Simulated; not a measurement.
HgBr: the gap against volume

HgBr, I4/mmm, a = 4.738 Å, c = 11.270 Å. The structure is a COD entry; whether it is the stable form wasn't checked. The program: r2SCAN, PAW, 500 eV, Γ-centred 8×8×8 mesh on 4 atoms, Gaussian smearing 0.02 eV; no spin polarisation. Shape and atoms are relaxed at each volume; x = ln(V/V0) with V0 = 31.625 Å³/atom. The gap is read at the mesh points alone.

```tsv
x	gap y (eV)
-0.0619	2.300
-0.0305	2.441
0.0000	?
0.0296	2.692
0.0583	2.799
```

Fit a straight line to the other rows, give the volume deformation potential of the gap and its pressure coefficient, and predict the missing gap. B0 = 15.0 GPa.

Means x = -0.001125, y = 2.5580; Σ(Δx)² = 0.009032, ΣΔxΔy = 0.03756; the slope is their ratio. y = 2.5627 + 4.1581 x. The slope is the deformation potential a = dE_g/d ln V = 4.16 eV, and dE_g/dP = −a/B0 = -277 meV/GPa. At x = 0.0000 the fit asked for gives 2.563 eV. The run gave 2.569 eV, so the fit is 0.006 eV too low, within twice the rms miss on the fitted rows (0.006 eV).

Spin-orbit coupling is left out, which matters for the bands of heavy elements. Semilocal functionals give gaps under the measured ones; changes of the gap mostly carry over better.

Cost: 5 runs of about 5.7 core-minutes in all, on Intel Xeon 6975P-C (Granite Rapids) (shared hosts).